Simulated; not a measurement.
**Calculated ³⁵Cl NMR of the central transition for SnH₈N₂Cl₆**

Cell: a computed structure from the Materials Project (it need not be an observed phase).

Space group Fm-3m (No. 225); a = 10.1368 Å.

| site | Wyckoff | site symmetry | x | y | z |
| --- | --- | --- | --- | --- | --- |
| Sn | 4a | m-3m | 0.0000 | 0.0000 | 0.0000 |
| H | 32f | .3m | 0.6917 | 0.6917 | 0.8083 |
| N | 8c | -43m | 0.7500 | 0.7500 | 0.7500 |
| Cl | 24e | 4m.m | 0.5000 | 0.5000 | 0.7593 |

One atom of each set is listed; the run and its k-mesh use a cell of 17 atoms with edges of 7.17, 7.17, 7.17 Å.

Method: Kohn–Sham DFT, r2SCAN, plane waves and PAW, scalar-relativistic, 500 eV cutoff, Γ-centred 5×5×5 k-points, Fermi–Dirac smearing 0.02 eV.

³⁵Cl has I = 3/2 and Q = -81.12 mb (Pyykkö 2018); at 23.5 T its Larmor frequency is ν₀ = 98.1 MHz. Only the quadrupole interaction is simulated: positions count from each site's isotropic chemical shift, and shift anisotropy, dipolar and J coupling are left out.

Simulated pattern of one Cl site (static powder, Gaussian broadening 30 kHz):

offset (kHz), height and a bar:
```
   -878.6          0 
   -842.5          1 
   -806.4         66 ####################
   -770.3        100 ##############################
   -734.1         60 ##################
   -698.0         48 ##############
   -661.9         41 ############
   -625.8         37 ###########
   -589.7         34 ##########
   -553.6         32 #########
   -517.4         30 #########
   -481.3         28 #########
   -445.2         28 ########
   -409.1         26 ########
   -373.0         26 ########
   -336.9         25 ########
   -300.8         25 #######
   -264.6         24 #######
   -228.5         24 #######
   -192.4         24 #######
   -156.3         23 #######
   -120.2         24 #######
    -84.1         23 #######
    -48.0         24 #######
    -11.8         23 #######
     24.3         18 ######
     60.4         19 ######
     96.5         19 ######
    132.6         20 ######
    168.7         21 ######
    204.9         22 #######
    241.0         24 #######
    277.1         26 ########
    313.2         29 #########
    349.3         33 ##########
    385.4         42 #############
    421.5         71 #####################
    457.7         47 ##############
    493.8          1 
    529.9          0
```

**Question.** Which |C_Q| and η does the pattern imply?

**Answer.** The pattern spans 1245 kHz before broadening and its centre of gravity is at -239 kHz, which fixes P_Q; the places of the horns and steps fix η. That gives P_Q = 30.6 MHz, |C_Q| = 30.6 MHz and η = 0.00. The sign of C_Q can't be read from the pattern.

An axis of threefold or higher order runs through Cl, so V_zz lies along it and η is zero.

With ν_Q/ν₀ up to 0.16, terms beyond second order are no longer negligible.

Without spin–orbit coupling (the program notes it for Sn) the gradients can shift by some per cent, and by up to a factor of two, as the program warns.

The run took 36 s of wall time (37 s of CPU time) and 1.2 GiB at its peak, on 1 thread of Arm Neoverse V1 (aarch64; 8 cores open to the job, memory cap 2.5 GiB, no GPU), a shared host with a load of 0.8 a core.
